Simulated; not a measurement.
# Structure relaxation of CsBr

Level of theory: DFT PBE, scalar-relativistic, plane waves, PAW.

The start is a database structure of CsBr, space group Pm-3m (No. 221).

Input of the last, converged step (default PAW datasets):

```yaml
crystal:
  lattice:
    - [4.32562222, 0.0, 0.0]
    - [0.0, 4.32562222, 0.0]
    - [0.0, 0.0, 4.32562222]
  atoms:
    - { symbol: Cs, position: [0.0, 0.0, 0.0] }
    - { symbol: Br, position: [0.5, 0.5, 0.5] }
basis:
  ecutwfc: 420
kpoints:
  mp_grid: { grid: [6, 6, 6] }
hamiltonian:
  xc: pbe
scf:
  occupations: { method: gaussian, width: 0.02 }
output:
  forces: true
  stress: true
  eigenvalues: true
relax:
  adjacent_minimum: "off"
  f_tol: 0.01
  max_steps: 80
  cell: { stress_tol: 0.05 }
```

Launched as:

```bash
dft run input.yaml --threads 1 --pin off --max-ram 2560MiB --backend cpu --events-out ev --progress --plain --runs-dir out
```

The run took 7.3 s on 1 thread of Arm Neoverse V1, with other jobs on the host, peak memory 0.32 GiB.

The program printed at the end:

```
SCF converged after 5 iterations
Free energy (F): -8457.482781 eV
Harris-Foulkes:  -8457.482781 eV  (|F-HF|=9.09e-12)
Internal energy: -8457.482781 eV  (E = F + TS)
E sigma→0 (E₀):  -8457.482781 eV
Fermi energy:    4.678934 eV
--- Per-component energies (eV) ---
  E_band       = -66.247402
  E_kinetic    = 276.208927
  E_local      = -440.082410  (includes V_loc(G=0)·N_el)
  E_nonlocal   = 100.230029
  E_hartree    = 130.406779
  E_xc         = -439.703912
  E_vxc        = -231.152808  (∫ρ·V_xc dr)
  E_paw        = -7313.280787  (= ΣΔE_a)
  E_vpaw       = -32.264698  (= ΣTr[D̂ρ^β])
  E_aug_tail   = -0.000002  (compensation charges beyond the density's cutoff)
  E_ewald      = -771.261405
  E_smearing   =  0.000000  (= −TS)
  E_closure    = 0.000000  (closes the sum)
  Σ components = -8457.482781   (vs F -8457.482781, Δ=0.00e0)
--- Forces (eV/Å), atoms counted from 1 ---
  atom   1  Cs     0.00000000     0.00000000     0.00000000
  atom   2  Br     0.00000000     0.00000000     0.00000000
  max |Σ_I F_I| component: 1.64e-30 eV/Å
--- Stress (GPa, compression-positive) ---
        0.027899       0.000000       0.000000
        0.000000       0.027899       0.000000
        0.000000       0.000000       0.027899
  P = ⅓ Tr σ = 0.0279 GPa (0.279 kbar)
--- Relaxed structure (3 steps of the walk, 3 accepted, 1 SCFs on fresh bases) ---
  F+E_penalty+E_count = -8457.48278096 eV   max|allowed force component| = 7.560e-31 eV/Å   (the final SCF, on the basis selected at the relaxed cell)
  cell:  # Å, volume = 84.4027 Å³
    - [4.386507, 0.000000, 0.000000]
    - [0.000000, 4.386507, 0.0]
    - [0.000000, 0.0, 4.386507]
  atoms:
    - { symbol: Cs, position: [0.000000, 0.000000, 0.000000] }
    - { symbol: Br, position: [0.5, 0.5, 0.5] }
```

Total energies depend on the potentials used, so only differences within one code and one set of settings carry meaning.

The result has space group Pm-3m (No. 221). Cs has 8 Br at 3.80 Å and 6 Cs at 4.39 Å; Br is coordinated by 8 Cs at 3.80 Å and 6 Br at 4.39 Å.

Against the elements it lies at -1.769 eV/atom. The zero of energy is the elements' standard structures at the same level; no fitted shifts are applied.

A structure relaxed within its symmetry needn't be a true minimum.